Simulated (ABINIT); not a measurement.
# FeSb (P6_3/mmc) in ABINIT: optical spectrum with PBEsol

Aim: the optical spectrum of FeSb with PBEsol.

Program: ABINIT 10.8.3 (patched build). These are calculated values, not measurements. Logs are shortened: lines on timing, memory, paths and dates and some standing lists are left out, and cuts for length are marked. The log counts tension as positive stress, the text compression.

## (1) The structure

It takes space group P6_3/mmc (No. 194, hexagonal). Conventional cell: a = 4.060 Å, b = 4.060 Å, c = 5.130 Å, α = 90.00°, β = 90.00°, γ = 120.00°. Sb (site symmetry -6m2) is surrounded by 6 Fe at 2.67 Å. Fe (site symmetry -3m) is surrounded by 2 Fe at 2.56 Å and 6 Sb at 2.67 Å.

## (2) Optical spectrum, PBEsol, collinear spin, ferromagnetic start

run.abi reads:

```
ndtset 3

pp_dirpath "./"
pseudos "Sb.upf, Fe.upf"

acell 3*1.0 Angstrom
rprim
     4.0600000000     0.0000000000     0.0000000000
    -2.0300000000     3.5160631394     0.0000000000
     0.0000000000     0.0000000000     5.1300000000
ntypat 2
znucl 51 26
natom 4
typat 1 1 2 2
xred
            2/3            1/3            3/4
            1/3            2/3            1/4
            0.0            0.0            1/2
            0.0            0.0            0.0

ecut 41.0

ngkpt 8 8 6
nshiftk 1
shiftk 0.0 0.0 0.5
istwfk *1

ixc -116133

occopt 3
tsmear 0.05 eV

nsppol 2
spinat
     0.0000000000     0.0000000000     0.0000000000
     0.0000000000     0.0000000000     0.0000000000
     0.0000000000     0.0000000000     3.0000000000
     0.0000000000     0.0000000000     3.0000000000

nstep 80

iomode 3
prteig 0
prtebands 0

nband1 39
tolvrs1 1.0e-12
prtden1 1
prtwf1 0
kptopt1 1

iscf2 -3
getden2 1
nband2 43
nbdbuf2 4
tolwfr2 1.0e-12
nstep2 120
prtden2 0
kptopt2 1

optdriver3 8
wfk_task3 "wfk_optics_fullbz"
getwfk3 2
nband3 39
kptopt3 1
prtevk3 1
inclvkb3 2
```

optic.abi reads:

```
&FILES
 ddkfile_1 = 'runo_DS3_1_EVK.nc',
 ddkfile_2 = 'runo_DS3_2_EVK.nc',
 ddkfile_3 = 'runo_DS3_3_EVK.nc',
 wfkfile = 'runo_DS3_WFK.nc'
/
&PARAMETERS
 broadening = 0.005512,
 domega = 0.002,
 maxomega = 0.8,
 scissor = 0.000000,
 tolerance = 0.002
/
&COMPUTATIONS
 num_lin_comp = 2,
 lin_comp = 11,33,
 num_nonlin_comp = 0
/
```

Potentials or basis: PseudoDojo NC SR PBEsol v0.4.1 standard.

On the command line:

```
mpirun --bind-to none -np 4 abinit run.abi > log 2>&1
optic optic.abi > optic.log 2>&1
```

run.abo:

```text
.Version 10.8.3 of ABINIT
 DATASET    1 : space group P6_3/m m c (#194); Bravais hP (primitive hexag.)
================================================================================
 Values of the parameters that define the memory need for DATASET  1.
     intxc =       0    ionmov =       0      iscf =       7    lmnmax =       6
     lnmax =       6     mgfft =      60  mpssoang =       3    mqgrid =    3001
     natom =       4  nloc_mem =       1    nspden =       2   nspinor =       1
    nsppol =       2      nsym =      24    n1xccc =    2501    ntypat =       2
    occopt =       3   xclevel =       2
       mpw =        6218          nfft =      138240          nkpt =          30
================================================================================
================================================================================
[... 13 lines left out ...]
 DATASET    3 : space group P6_3/m m c (#194); Bravais hP (primitive hexag.)
================================================================================
 Values of the parameters that define the memory need for DATASET  3.
     intxc =       0    ionmov =       0      iscf =       7    lmnmax =       6
     lnmax =       6     mgfft =      60  mpssoang =       3    mqgrid =    3001
     natom =       4  nloc_mem =       1    nspden =       2   nspinor =       1
    nsppol =       2      nsym =      24    n1xccc =    2501    ntypat =       2
    occopt =       3   xclevel =       2
       mpw =        6218          nfft =      138240          nkpt =          30
================================================================================
================================================================================

--------------------------------------------------------------------------------
------------- Echo of variables that govern the present computation ------------
--------------------------------------------------------------------------------
 -outvars: echo values of preprocessed input variables --------
            acell      1.8897261259E+00  1.8897261259E+00  1.8897261259E+00 Bohr
              amu      1.21753000E+02  5.58470000E+01
             ecut      4.10000000E+01 Hartree
           getden1          0
           getden2          1
           getden3          0
           getwfk1          0
           getwfk2          0
           getwfk3          2
             iscf1          7
             iscf2         -3
             iscf3          7
              ixc     -116133
           jdtset        1    2    3
         kptrlatt        8    0    0      0    8    0      0    0    6
          kptrlen      5.81657702E+01
            natom           4
            nband1         39
            nband2         43
            nband3         39
           nbdbuf1          0
           nbdbuf2          4
           nbdbuf3          0
           ndtset           3
            ngfft          48      48      60
             nkpt          30
           nspden           2
           nsppol           2
            nstep1         80
            nstep2        120
            nstep3         80
             nsym          24
           ntypat           2
           occopt           3
        optdriver1          0
        optdriver2          0
        optdriver3          8
           prtden1          1
           prtden2          0
           prtden3          1
        prtebands           0
           prteig           0
           prtevk1          0
           prtevk2          0
           prtevk3          1
            prtwf1          0
            prtwf2          1
            prtwf3          1
            rprim      4.0600000000E+00  0.0000000000E+00  0.0000000000E+00
                      -2.0300000000E+00  3.5160631394E+00  0.0000000000E+00
                       0.0000000000E+00  0.0000000000E+00  5.1300000000E+00
           shiftk      0.00000000E+00  0.00000000E+00  5.00000000E-01
          spgroup         194
           spinat      0.0000000000E+00  0.0000000000E+00  0.0000000000E+00
                       0.0000000000E+00  0.0000000000E+00  0.0000000000E+00
                       0.0000000000E+00  0.0000000000E+00  3.0000000000E+00
[... 356 lines left out ...]
 Total magnetization (from the atomic spheres):                3.412902
 Total magnetization (exact up - dn):                          3.323626

================================================================================

 ----iterations are completed or convergence reached----

 Mean square residual over all n,k,spin=   58.171E-14; max=  99.971E-14
 reduced coordinates (array xred) for    4 atoms
       0.666666666667      0.333333333333      0.750000000000
       0.333333333333      0.666666666667      0.250000000000
       0.000000000000      0.000000000000      0.500000000000
       0.000000000000      0.000000000000      0.000000000000

 cartesian coordinates (angstrom) at end:
    1      2.03000000000000     1.17202104646667     3.84750000000000
    2      0.00000000000000     2.34404209293333     1.28250000000000
    3      0.00000000000000     0.00000000000000     2.56500000000000
    4      0.00000000000000     0.00000000000000     0.00000000000000
 length scales=  1.889726125908  1.889726125908  1.889726125908 bohr
              =  1.000000000000  1.000000000000  1.000000000000 angstroms
 Eigenvalues (hartree) for nkpt=  30  k points, SPIN UP:
 kpt#   1, nband= 43, wtk=  0.00521, kpt=  0.0000  0.0000  0.0833 (reduced coord)
  -2.84499   -2.84426   -1.61290   -1.60623   -1.60248   -1.60248   -1.60180   -1.60180
  -0.69697   -0.69697   -0.69617   -0.69562   -0.69516   -0.69516   -0.69467   -0.69467
  -0.69466   -0.69466   -0.08575    0.06279    0.16902    0.22229    0.22229    0.25160
   0.27070    0.27070    0.29683    0.29683    0.32037    0.32037    0.38516    0.39134
   0.39134    0.46500    0.46500    0.47809    0.49832    0.56701    0.59835    0.59835
   0.66260    0.66260    0.69275
      occupation numbers for kpt#   1
   1.00000    1.00000    1.00000    1.00000    1.00000    1.00000    1.00000    1.00000
   1.00000    1.00000    1.00000    1.00000    1.00000    1.00000    1.00000    1.00000
   1.00000    1.00000    1.00000    1.00000    1.00000    1.00000    1.00000    1.00000
   1.00000    1.00000    1.00000    1.00000    1.00000    1.00000    0.00005    0.00000
   0.00000    0.00000    0.00000    0.00000    0.00000    0.00000    0.00000    0.00000
   0.00000    0.00000    0.00000
 prteigrs : prtvol=0 or 1, do not print more k-points.

 Eigenvalues (hartree) for nkpt=  30  k points, SPIN DOWN:
 kpt#   1, nband= 43, wtk=  0.00521, kpt=  0.0000  0.0000  0.0833 (reduced coord)
  -2.77694   -2.77617   -1.53876   -1.53351   -1.53351   -1.53277   -1.53277   -1.53149
  -0.69765   -0.69765   -0.69701   -0.69644   -0.69584   -0.69584   -0.69546   -0.69546
  -0.69545   -0.69545   -0.08718    0.05994    0.17436    0.25186    0.25186    0.29377
   0.32966    0.32966    0.34978    0.34978    0.38504    0.38504    0.40764    0.40764
   0.43767    0.47917    0.49523    0.49906    0.49906    0.58631    0.59861    0.59861
   0.67405    0.67405    0.69638
      occupation numbers for kpt#   1
   1.00000    1.00000    1.00000    1.00000    1.00000    1.00000    1.00000    1.00000
   1.00000    1.00000    1.00000    1.00000    1.00000    1.00000    1.00000    1.00000
   1.00000    1.00000    1.00000    1.00000    1.00000    1.00000    1.00000    1.00000
   1.00000    1.00000    0.99991    0.99991    0.00005    0.00005    0.00000    0.00000
   0.00000    0.00000    0.00000    0.00000    0.00000    0.00000    0.00000    0.00000
   0.00000    0.00000    0.00000
 prteigrs : prtvol=0 or 1, do not print more k-points.

--- !EnergyTerms
iteration_state     : {dtset: 2, }
comment             : Components of total free energy in Hartree
kinetic             :  2.21678209873060E+02
hartree             :  1.17452588985985E+02
xc                  : -8.03180384993895E+01
Ewald energy        : -2.70070017554176E+02
psp_core            :  1.03889305726633E+01
local_psp           : -3.78447842791851E+02
non_local_psp       : -5.26778766784404E+01
internal            : -4.31994046092149E+02
'-kT*entropy'       : -1.42042237102765E-03
total_energy        : -4.31995466514520E+02
...

--- !EnergyTermsDC
iteration_state     : {dtset: 2, }
comment             : '"Double-counting" decomposition of free energy'
band_energy         : -3.78164439769042E+01
Ewald energy        : -2.70070017554176E+02
psp_core            :  1.03889305726633E+01
xc_dc               : -1.34496513766312E+02
internal            : -4.31994044724729E+02
'-kT*entropy'       : -1.42042237102765E-03
total_energy_dc     : -4.31995465147100E+02
...

================================================================================
== DATASET  3 ==================================================================

--- !DatasetInfo
iteration_state: {dtset: 3, }
dimensions: {natom: 4, nkpt: 30, mband: 39, nsppol: 2, nspinor: 1, nspden: 2, mpw: 6218, }
cutoff_energies: {ecut:  41.0, pawecutdg:  -1.0, }
electrons: {nelect:   6.20000000E+01, charge:   0.00000000E+00, occopt:   3.00000000E+00, tsmear:   1.83746611E-03, }
meta: {optdriver: 8, wfk_task: 7, }
...

 mkfilename : getwfk/=0, take file _WFK from output of DATASET   2.

--------------------------------------------------------------------------------

 Computation of velocity matrix elements (DDK)

 Parameters extracted from the Abinit header:
    ecut:     41.0
    nkpt:    384
    mband:   43
    nsppol:  2
    nspinor: 1
    useylm:  0
    inclvkb: 2
    bmin: 1, bmax: 43
    Computing diagonal and off-diagonal matrix elements
    Between band index bmin: 1, bmax: 43

== END DATASET(S) ==============================================================
================================================================================

 -outvars: echo values of variables after computation  --------
            acell      1.8897261259E+00  1.8897261259E+00  1.8897261259E+00 Bohr
           etotal1    -4.3199546515E+02
           etotal2    -4.3199546515E+02
           etotal3     0.0000000000E+00
            fcart1     1.4038290524E-28  2.4315032439E-28  5.9674065584E-31
                      -1.4038290524E-28 -2.4315032439E-28 -4.8824235477E-31
                      -0.0000000000E+00 -0.0000000000E+00 -5.4249150530E-32
                      -0.0000000000E+00 -0.0000000000E+00 -5.4249150530E-32
            fcart3     0.0000000000E+00  0.0000000000E+00  0.0000000000E+00
                       0.0000000000E+00  0.0000000000E+00  0.0000000000E+00
                       0.0000000000E+00  0.0000000000E+00  0.0000000000E+00
                       0.0000000000E+00  0.0000000000E+00  0.0000000000E+00
            rprim      4.0600000000E+00  0.0000000000E+00  0.0000000000E+00
                      -2.0300000000E+00  3.5160631394E+00  0.0000000000E+00
                       0.0000000000E+00  0.0000000000E+00  5.1300000000E+00
           strten1     2.5829847713E-04  2.5829847671E-04  3.6077561764E-04
                       0.0000000000E+00  0.0000000000E+00  0.0000000000E+00
           strten3     0.0000000000E+00  0.0000000000E+00  0.0000000000E+00
                       0.0000000000E+00  0.0000000000E+00  0.0000000000E+00
           xangst      2.0300000000E+00  1.1720210465E+00  3.8475000000E+00
                       1.2835487070E-17  2.3440420929E+00  1.2825000000E+00
                       0.0000000000E+00  0.0000000000E+00  2.5650000000E+00
                       0.0000000000E+00  0.0000000000E+00  0.0000000000E+00
             xred      6.6666666667E-01  3.3333333333E-01  7.5000000000E-01
                       3.3333333333E-01  6.6666666667E-01  2.5000000000E-01
                       0.0000000000E+00  0.0000000000E+00  5.0000000000E-01
                       0.0000000000E+00  0.0000000000E+00  0.0000000000E+00
 Calculation completed.
```

Wall time 7.8 min (4 MPI ranks of Arm Neoverse V2, shared host); peak memory 4.5 GiB.

Results:

```
Free energy  : -11755.1955 eV
Pressure     : -8.6 GPa
Net moment   : 3.32 μB per cell
Site moments : Sb -0.04; Fe +1.75 μB
```

Dielectric function (mean over the directions given):
| energy (eV) | real part | imaginary part |
| --- | --- | --- |
| 0.33 | 45.70 | 56.00 |
| 0.98 | 16.68 | 30.73 |
| 1.63 | 4.62 | 18.73 |
| 2.29 | 7.31 | 12.74 |
| 2.94 | 5.72 | 15.97 |
| 3.70 | 1.25 | 16.17 |
| 4.35 | -4.36 | 12.78 |
| 5.01 | -3.20 | 8.51 |
| 5.66 | -2.99 | 6.66 |
| 6.31 | -1.70 | 5.06 |
| 7.08 | -1.49 | 5.57 |
| 7.73 | -2.57 | 5.15 |
| 8.38 | -2.68 | 4.01 |
| 9.03 | -2.51 | 3.09 |
| 9.69 | -2.30 | 2.54 |
| 10.45 | -2.03 | 2.06 |
| 11.10 | -2.03 | 1.52 |
| 11.76 | -1.68 | 1.19 |
| 12.41 | -1.56 | 0.89 |
| 13.06 | -1.27 | 0.65 |
| 13.82 | -1.02 | 0.37 |
| 14.48 | -0.75 | 0.25 |
| 15.13 | -0.57 | 0.17 |
| 15.78 | -0.39 | 0.11 |
| 16.44 | -0.23 | 0.08 |
| 17.20 | -0.08 | 0.05 |
| 17.85 | 0.03 | 0.04 |
| 18.50 | 0.12 | 0.03 |
| 19.16 | 0.20 | 0.03 |
| 19.92 | 0.28 | 0.02 |

Caveat: the intraband (Drude) term is left out; spectra need much finer meshes, so this one isn't converged; independent-particle spectra lack excitons; only a ferromagnetic start was run, and an antiferromagnetic order may lie lower in energy. The run has no spin-orbit coupling, so splittings on Sb are missing.
